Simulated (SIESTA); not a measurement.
Zn3CdSe4:

```
Cd Se Zn
1.0
     4.13955    0.00000    0.00000
     0.00000    4.14355    5.86367
     0.00000   -4.14355    5.86367
Cd Se Zn
1 4 3
Direct
  0.00000 0.50114 0.50114
  0.50000 0.87477 0.87477
  0.00000 0.89147 0.36982
  0.00000 0.36982 0.89147
  0.50000 0.36324 0.36324
  0.50000 0.50065 0.99909
  0.50000 0.99909 0.50065
  0.00000 0.99982 0.99982
```

The cell comes from a database or a generator and needn't be the stable form of this composition.

```yaml
Program: SIESTA 5.4.2
Task: single point
Functional: PBEsol
Potentials_or_basis: PseudoDojo 0.4 standard (PBEsol files)
Basis: DZP (energy shift 0.003 Ry; two zetas on semicore shells)
Grid_cutoff: 800 Ry
Energy_shift: 0.003 Ry
k_mesh: 7 × 4 × 4
Occupations: fermi-dirac, width 0.05 eV
Spin: no spin polarisation
```

On this cell: pressure -2.8 GPa; largest force 0.125 eV/Å; band gap on the k mesh 0.90 eV, direct.

The same run follows on a disturbed copy (atoms moved at random, drawn with an rms of 0.05 Å):

```
Cd Se Zn
1.0
     4.13955    0.00000    0.00000
     0.00000    4.14355    5.86367
     0.00000   -4.14355    5.86367
Cd Se Zn
1 4 3
Direct
  0.00093 0.50328 0.49917
  0.50084 0.87595 0.87724
  0.00983 0.88955 0.37384
  0.00163 0.37279 0.89065
  0.50060 0.36050 0.36865
  0.49851 0.50509 0.99499
  0.49806 0.99828 0.51062
  0.00864 0.00180 0.99581
```

Problem. What does the disturbed cell give?

Solution. The energy moves by +4.6 meV/atom; pressure -2.8 GPa; largest force 0.424 eV/Å; band gap on the k mesh 0.84 eV, direct.

Forces in eV/Å, atoms in the order of the input:
```
Cd  -0.008 -0.073 -0.011
Se   0.174 -0.096  0.053
Se  -0.262  0.194  0.008
Se  -0.068 -0.006 -0.073
Se   0.033  0.310 -0.051
Zn   0.068 -0.332  0.082
Zn   0.216  0.173 -0.322
Zn  -0.154 -0.165  0.317
```

Stress tensor (GPa, compression positive):
```
-2.78  0.01  0.12
 0.01 -2.87  0.36
 0.12  0.36 -2.76
```

Caveats: short orbitals over semicore shells can move pressures by several GPa; the valence orbitals were made in a potential fitted to the semicore shell under them, which widens gaps by tenths of an eV or more; the basis of atomic orbitals isn't converged, which shifts pressures, moduli and gaps.

Of two timed runs behind this (PBEsol single point; inputs of 8 atoms), the shorter took 1.7 min of wall time and the longer 1.8 min, on one thread of Arm Neoverse V1. Launch command: `siesta Zn3CdSe4.fdf > Zn3CdSe4.out 2>&1`. The hosts were shared with other jobs, which can slow a run.
